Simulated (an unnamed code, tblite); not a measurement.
## A script for MoWS$_{4}$ (GFN1-xTB)

These are simulated results from tblite 0.8.0, not measurements. The cell began as a database structure and was relaxed with r2SCAN+rVV10 in plane waves (unnamed code). It may be hypothetical. All runs are without spin polarisation.

It is hexagonal, P-6m2 (No. 187); a = 3.171 Å, c = 12.464 Å in the conventional setting, 18.09 Å³ an atom. Mo is surrounded by 6 S at 2.40 Å; W is surrounded by 6 S at 2.41 Å; S is surrounded by 3 W at 2.41 Å; S is surrounded by 3 Mo at 2.40 Å.

tblite solves periodic systems at the zone centre alone, so the script builds a cluster of 3×3×1 conventional cells (54 atoms), which folds in a coarse mesh of k points.

The script, run.py:

```python
import json
from ase import Atoms
from ase.build import make_supercell
from ase.units import Bohr, GPa, Hartree
from tblite.interface import Calculator

atoms = Atoms(['Mo', 'W', 'S', 'S', 'S', 'S'],
              cell=[[3.1714162, 0.0, 0.0], [-1.5857081, 2.746527, 0.0], [0.0, 0.0, 12.46388672]],
              scaled_positions=[[0.333333333, 0.666666667, 0.050936744], [0.666666667, 0.333333333, 0.550931552], [0.333333333, 0.666666667, 0.676274112], [0.666666667, 0.333333333, -0.073920719], [0.666666667, 0.333333333, 0.175794209], [0.333333333, 0.666666667, 0.425589092]],
              pbc=True)
cluster = make_supercell(atoms, [[3, 0, 0], [0, 3, 0], [0, 0, 1]])
calc = Calculator('GFN1-xTB', cluster.numbers, cluster.positions / Bohr, lattice=cluster.cell[:] / Bohr, periodic=cluster.pbc)
calc.set('temperature', 0.02 / Hartree)
calc.set('max-iter', 150)
res = calc.singlepoint()
levels = res.get('orbital-energies') * Hartree
nv = round(res.get('orbital-occupations').sum() / 2)
cells = len(cluster) // len(atoms)
out = {'energy_per_cell': res.get('energy') * Hartree / cells, 'homo': levels[nv - 1], 'lumo': levels[nv],
       'stress': (-res.get('virial') * Hartree / cluster.get_volume() / GPa).tolist(), 'charges': res.get('charges')[:len(atoms)].tolist(), 'electrons': 2 * nv / cells}
json.dump(out, open('results.json', 'w'))
for key, value in out.items():
    print(key, value)
```

Command: `python run.py`.

Output:

```
------------------------------------------------------------
  cycle        total energy    energy error   density error
------------------------------------------------------------
      1     -170.3460962226  -1.7040571E+02   8.1496860E-01
      2     -160.5492347648   9.7968615E+00   1.0866518E+00
      3     -175.1563690548  -1.4607134E+01   3.2464586E-01
      4     -175.1437276294   1.2641425E-02   4.9896381E-02
      5     -175.1778015361  -3.4073907E-02   1.7846140E-02
      6     -175.1771639511   6.3758497E-04   1.6312931E-02
      7     -175.1721656430   4.9983081E-03   9.5133570E-03
      8     -175.1787015025  -6.5358595E-03   6.0102395E-04
      9     -175.1787049077  -3.4052007E-06   1.6757467E-04
     10     -175.1787052264  -3.1875774E-07   8.9516859E-05
     11     -175.1787052913  -6.4861268E-08   3.0885506E-05
     12     -175.1787052962  -4.9045639E-09   2.1224034E-05
     13     -175.1787052987  -2.4982967E-09   1.3518699E-05
------------------------------------------------------------

energy_per_cell -529.6505970146568
homo -8.587094402392344
lumo -7.671790793987038
stress [[4.834752637585319, -3.2264025295997354e-05, -1.483581090016292e-06], [-3.226402529600594e-05, 4.834715090458379, 8.565455762705019e-07], [-1.4835810904184022e-06, 8.565455765548161e-07, 0.2480139926499087]]
charges [0.31780568517076657, 0.5220764041481148, -0.25719620791792186, -0.16274615563778677, -0.16274145347791727, -0.2571984749825332]
electrons 36.0
```

The cycle table is in hartree for the whole cluster, and the lines after it are in eV (the energy for one cell). The printed stress is in GPa and positive in compression, and the pressure is its mean diagonal.

GFN1-xTB gives a gap of 0.92 eV. On the same cell, plane-wave PBE (unnamed code, 12×12×2 k points and the special points) gives a gap of 0.94 eV and r2SCAN a gap of 1.00 eV; on shared hosts these took about 13 and 32 core-seconds on the 6-atom cell. Spin-orbit coupling, left out in all these runs, can cut or reorder the gap by tenths of an eV, up to about 1 eV with Pb or Bi. xTB was fitted to molecules, so gaps, charges and pressures of solids can be far off, and the gap also depends on the size of the cluster.

The same script was run on cells scaled at fixed shape and fractional coordinates:

```
volume (Å³/atom)  energy (meV/atom)  pressure (GPa, positive in compression)  gap (eV)
           15.92              189.5                                    27.85      1.21
           17.01               53.8                                    13.18      1.04
           18.09                0.0                                     3.31      0.92
           19.18                2.1                                    -3.48      0.82
           20.27               42.7                                    -8.24      0.75
```

A Birch-Murnaghan fit puts the minimum at 18.57 Å³/atom, 2.6 % above the given cell, with a bulk modulus of 119 GPa at fixed shape.

xTB was fitted mostly to molecules, and a small cluster samples few k points, so gaps, pressures and kinks along a curve can be far from a solid's.

Spin-orbit coupling is left out, which matters wherever the heavy atoms make up the band edges.
